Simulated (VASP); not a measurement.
Something may be wrong with this VASP 6.6.1 calculation of CsI.

The input INCAR:

```
SYSTEM = CsI
  ALGO = Fast
  CSHIFT = 0.1
  EDIFF = 1E-7
  ENCUT = 520
  GGA = AM
  ISIF = 2
  ISMEAR = -1
  ISPIN = 2
  LASPH = .True.
  LCHARG = .False.
  LOPTICS = .True.
  LORBIT = 11
  LREAL = .False.
  LWAVE = .False.
  MAGMOM = 0.5 0
  NBANDS = 40
  NEDOS = 1000
  NELM = 95
  PREC = Accurate
  SIGMA = 2.0
```

The input KPOINTS:

```
k-points
0
Gamma
  6 6 6
  0 0 0
```

Contents of POSCAR:

```
CsI
1.0
    4.5667000000      0.0000000000      0.0000000000
    0.0000000000      4.5667000000      0.0000000000
    0.0000000000      0.0000000000      4.5667000000
Cs I
1 1
Cartesian
    0.0000000000      0.0000000000      0.0000000000
    2.2833500000      2.2833500000      2.2833500000
```

Potentials or basis: VASP PAW PBE potentials, release 54 (Cs_sv, I).

The run is started by

```sh
$ cat potpaw_PBE.54/Cs_sv/POTCAR potpaw_PBE.54/I/POTCAR > POTCAR
$ mpirun -np 1 vasp_std > vasp.out
```

OUTCAR:

```text
SYSTEM = CsI
   EDIFF = 1E-7
   ENCUT = 520
   GGA = AM
   ISIF = 2
   ISMEAR = -1
   ISPIN = 2
   LASPH = .True.
   LORBIT = 11
   LREAL = .False.
   NELM = 95
   PREC = Accurate

 ion  position               nearest neighbor table
   1  0.000  0.000  0.000-
   2  0.500  0.500  0.500-

  LATTYP: Found a simple cubic cell.
 ALAT       =     4.5667000000

  Lattice vectors:

 A1 = (   4.5667000000,   0.0000000000,   0.0000000000)
 A2 = (   0.0000000000,   4.5667000000,   0.0000000000)
 A3 = (   0.0000000000,   0.0000000000,   4.5667000000)

[... 535 lines left out ...]
************     0.00000     0.00000     0.00000     0.00000     0.00000     0.00000

  frequency dependent      REAL DIELECTRIC FUNCTION (independent particle, no local field effects) current-current
     E(ev)        X           Y           Z          XY          YZ          ZX
  --------------------------------------------------------------------------------------------------------------
     0.00000     1.00000     1.00000     1.00000    -0.00000    -0.00000    -0.00000
383251.03994     1.00000     1.00000     1.00000    -0.00000    -0.00000    -0.00000
766502.07988     1.00000     1.00000     1.00000    -0.00000     0.00000     0.00000
************     1.00000     1.00000     1.00000     0.00000     0.00000    -0.00000
************     1.00000     1.00000     1.00000     0.00000     0.00000     0.00000
************     1.00000     1.00000     1.00000     0.00000     0.00000    -0.00000
************     1.00000     1.00000     1.00000    -0.00000    -0.00000    -0.00000
************     1.00000     1.00000     1.00000    -0.00000     0.00000     0.00000
************     1.00000     1.00000     1.00000    -0.00000     0.00000     0.00000
[... 89 lines left out ...]
************     1.00000     1.00000     1.00000    -0.00000    -0.00000    -0.00000
************     1.00000     1.00000     1.00000    -0.00000    -0.00000    -0.00000

 total charge

# of ion       s       p       d       tot
------------------------------------------
    1        1.583   0.118   0.131   1.832
    2        0.006   0.024   0.218   0.248
--------------------------------------------------
tot          1.589   0.142   0.349   2.080

 magnetization (x)

# of ion       s       p       d       tot
------------------------------------------
    1        1.300   0.112   0.123   1.535
    2       -0.005  -0.022  -0.213  -0.241
--------------------------------------------------
tot          1.295   0.089  -0.090   1.294
```

On the terminal:

```text
POSCAR found type information on POSCAR CsI
[... 110 lines left out ...]
 WARNING: Sub-Space-Matrix is not hermitian in rmm -1.668695600669387E-002
 WARNING: Sub-Space-Matrix is not hermitian in rmm  1.2
```

Task: Diagnose the run.

Result: The run was cut off at its time limit. The input holds a flaw that was put in on purpose: smearing far too wide (ISMEAR = -1; SIGMA = 2).

Time and hardware: the VASP run behind this (2 atoms in its input) was stopped at its time limit after 5.2 min of wall time on one MPI rank of Intel Xeon Platinum 8488C (Sapphire Rapids). The host was shared with other jobs.
